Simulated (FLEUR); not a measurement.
# BaO (Fm-3m) in FLEUR: further runs, part 2 of 2

FLEUR MaX-R8.1 (later development tree). Earlier steps stand in the parts before.

## (3) Band structure, LDA

Changes to inp.xml since step 2:

```diff
@@ -9,3 +9,3 @@
       <coreElectrons ctail="T" frcor="F" kcrel="0" coretail_lmax="0"/>
-      <xcFunctional name="PBEs" relativisticCorrections="F"/>
+      <xcFunctional name="vwn" relativisticCorrections="F"/>
       <magnetism jspins="1"/>
```

Input file crystal.txt:

```
BaO
&input cartesian=F /
0.0000000000  2.7500000000  2.7500000000
2.7500000000  0.0000000000  2.7500000000
2.7500000000  2.7500000000  0.0000000000
1.8897261246
1.0 1.0 1.0

2
56 0.0000000000  0.0000000000  0.0000000000
8 0.5000000000  0.5000000000  0.5000000000

&kpt div1=8 div2=8 div3=8 gamma=T /
```

Changes to inp.xml (bands) since step 2:

```diff
@@ -9,3 +9,3 @@
       <coreElectrons ctail="T" frcor="F" kcrel="0" coretail_lmax="0"/>
-      <xcFunctional name="PBEs" relativisticCorrections="F"/>
+      <xcFunctional name="vwn" relativisticCorrections="F"/>
       <magnetism jspins="1"/>
```

Potentials or basis: all-electron, FLAPW.

Launch:

```bash
$ inpgen -f crystal.txt -profile fastHighL
$ # inp.xml edited to the form shown
$ fleur_MPI
$ fleur_MPI   # second run, on inp.xml (bands)
```

Wall time 34 s (1 thread of Arm Neoverse V1, shared host); peak memory 0.06 GiB.

Results (log left out):

| Quantity | Value |
| --- | --- |
| Free energy | -223353.2489 eV |
| Band gap on the k mesh | 1.83 eV, direct |
| Band gap along the path | 1.83 eV, direct |
| Valence electrons inside the program's atomic spheres | Ba 17.48; O 6.33 (radii Ba 2.66, O 2.16 bohr) |

Levels at the corners of the path, in eV from the valence-band top:
```
point  band 9  band 10  band 11  band 12  band 13  band 14  band 15  band 16  band 17  band 18
    Γ  -10.15   -10.15    -0.53    -0.53    -0.53     3.45     4.67     4.67     4.67     7.04
    X  -10.80   -10.80    -0.26    -0.26     0.00     1.83     6.08     8.32     9.10     9.51
    W  -11.33   -10.21    -1.48    -0.24    -0.24     4.41     4.41     6.99     9.30     9.50
    K  -10.65   -10.62    -1.04    -0.84    -0.16     3.25     6.31     7.15     8.20     9.25
    Γ  -10.15   -10.15    -0.53    -0.53    -0.53     3.45     4.67     4.67     4.67     7.04
    L  -10.28   -10.28    -2.15    -1.60    -1.60     4.89     7.25     7.26     7.26     9.01
    U  -10.65   -10.62    -1.04    -0.84    -0.16     3.25     6.31     7.15     8.20     9.25
    W  -11.33   -10.21    -1.48    -0.24    -0.24     4.41     4.41     6.99     9.30     9.50
    L  -10.28   -10.28    -2.15    -1.60    -1.60     4.89     7.25     7.26     7.26     9.01
    K  -10.65   -10.62    -1.04    -0.84    -0.16     3.25     6.31     7.15     8.20     9.25
    U  -10.65   -10.62    -1.04    -0.84    -0.16     3.25     6.31     7.15     8.20     9.25
    X  -10.80   -10.80    -0.26    -0.26     0.00     1.83     6.08     8.32     9.10     9.51
```

Core levels (eV from the Fermi level):
```tsv
atom	levels
1 Ba	1s1/2 -37182.3, 2s1/2 -5868.8, 2p1/2 -5530.3, 2p3/2 -5149.1, 3s1/2 -1231.7, 3p1/2 -1089.3, 3p3/2 -1015.7, 4s1/2 -234.5, 3d3/2 -765.0, 3d5/2 -749.3, 4p1/2 -182.7, 4p3/2 -167.2
2 O	1s1/2 -499.5
```

Caveat: spin-orbit coupling is left out, which moves the levels of the heavy elements. As with any semilocal functional, this LDA gap is likely too small.
